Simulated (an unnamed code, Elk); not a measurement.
# PbSe: computed DOS

```yaml
crystal:
  lattice:
    - [0.00000, 3.06215, 3.06215]
    - [3.06215, 0.00000, 3.06215]
    - [3.06215, 3.06215, 0.00000]
  atoms:
    - { symbol: Pb, position: [0.00000, 0.00000, 0.00000] }
    - { symbol: Se, position: [0.50000, 0.50000, 0.50000] }
```

The cell is COD entry 9008695, as deposited and not checked against the literature; nothing was relaxed.

Spin–orbit coupling is left out, though it moves levels of the heavy atoms by tenths of an eV or more.

Method: Elk 11.2.3 with local patches, DFT, PBE, all-electron APW+lo, Dirac cores, scalar-relativistic bands.

Numerical set-up: a Γ-centred 8×8×8 k mesh, Fermi–Dirac smearing of 0.0136 eV, R·Kmax = 8 on the mean sphere radius, lmax = 10, no spin polarisation; the unnamed code's LAPW agrees with Elk's plain run of this crystal within 0.15 eV in the gap (where the two part, Elk's levels and gaps are left out).

States per eV and cell, averaged over 0.6 eV, from -5.0 to 3.5 eV, with energies (bin centres) from the valence-band top; empty bins are left out. The partial columns, the largest 3 alone, are parts inside the muffin-tin spheres by angular momentum, or the part between the spheres (interstitial), summed over atoms of an element.

```json
{"E (eV)": "-4.8", "total": "0.14", "interstitial": "0.07", "Se p": "0.05", "Pb p": "0.02"}
{"E (eV)": "-4.2", "total": "0.69", "interstitial": "0.32", "Se p": "0.24", "Pb p": "0.11"}
{"E (eV)": "-3.6", "total": "1.07", "interstitial": "0.48", "Se p": "0.40", "Pb p": "0.16"}
{"E (eV)": "-3.1", "total": "1.76", "interstitial": "0.73", "Se p": "0.74", "Pb p": "0.24"}
{"E (eV)": "-2.5", "total": "2.02", "interstitial": "0.78", "Se p": "0.93", "Pb p": "0.23"}
{"E (eV)": "-1.9", "total": "1.98", "interstitial": "0.70", "Se p": "1.00", "Pb p": "0.16"}
{"E (eV)": "-1.3", "total": "1.52", "interstitial": "0.49", "Se p": "0.74", "Pb p": "0.10"}
{"E (eV)": "-0.7", "total": "1.15", "interstitial": "0.36", "Se p": "0.53", "Pb p": "0.07"}
{"E (eV)": "-0.2", "total": "0.04", "interstitial": "0.01", "Se p": "0.02", "Pb p": "0.00"}
{"E (eV)": "0.4", "total": "0.01", "interstitial": "0.00", "Se p": "0.00", "Pb p": "0.00"}
{"E (eV)": "1.0", "total": "0.28", "interstitial": "0.13", "Se p": "0.03", "Pb p": "0.09"}
{"E (eV)": "1.6", "total": "1.02", "interstitial": "0.46", "Se p": "0.10", "Pb p": "0.36"}
{"E (eV)": "2.1", "total": "1.37", "interstitial": "0.57", "Se p": "0.14", "Pb p": "0.54"}
{"E (eV)": "2.7", "total": "1.39", "interstitial": "0.55", "Se p": "0.18", "Pb p": "0.55"}
{"E (eV)": "3.3", "total": "1.56", "interstitial": "0.63", "Se p": "0.26", "Pb p": "0.54"}
```

(1) Which of the resolved shells contributes most in the top eV of the valence band?

## Answers

(1) Se p, with 46 % of all states there; Pb s follows with 13 %.

Wall time of the runs with 2 atoms in the input: unnamed code, 51 s on one thread (processor not recorded). Some hosts were shared, so the times are rough. The unnamed code was a development build.
